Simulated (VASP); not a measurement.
**NbAl3 under changes of volume**

One of the cells (15.314 Å³/atom); the others are scaled copies at fixed shape and fractional positions:

```
Nb Al
1.0
    -1.89695    1.89695    4.25566
     1.89695   -1.89695    4.25566
     1.89695    1.89695   -4.25566
Nb Al
1 3
Direct
  0.00000 0.00000 0.00000
  0.25000 0.75000 0.50000
  0.75000 0.25000 0.50000
  0.50000 0.50000 0.00000
```

The cell comes from a database or a generator and needn't be the stable form of this composition.

* Program: VASP 6.6.1
* Functional: LDA
* Potentials or basis: VASP PAW LDA potentials, release 64 (Nb_sv, Al)
* Cutoff: 520 eV
* k mesh: 8 × 8 × 8
* Occupations: fermi-dirac, width 0.05 eV
* Spin: no spin polarisation

```csv
volume (Å³/atom),energy over the lowest point (meV/atom),pressure (GPa)
14.701,11.38,6.1
15.007,?,?
15.314,0.00,0.0
15.620,2.58,-2.7
15.926,9.97,-5.1
```

**Question.** What does the run at 15.007 Å³/atom give?

**Answer.** Energy over the lowest point 2.74 meV/atom; pressure 2.9 GPa.

Worked out: A Birch-Murnaghan fit of order 2 (a polynomial in V^(-2/3)) to the other rows has its minimum at 15.31 Å³/atom with B0 = V·E''(V) = 139 GPa at fixed shape and positions, which overstates the stiffness. It gives 2.75 meV/atom at 15.007 Å³/atom, against the run's 2.74, and -dE/dV = 2.9 GPa, against 2.9.

Energies are extrapolated to zero smearing.

Time and hardware: 5 timed runs behind this (LDA equation of state; inputs of 4 atoms) needed 66 to 95 s of wall time each (median 74 s), on 2 MPI ranks of Intel Xeon Platinum 8488C (Sapphire Rapids). Launch command: `mpirun -np 2 vasp_std > vasp.out`. The hosts were shared, so the times are rough.
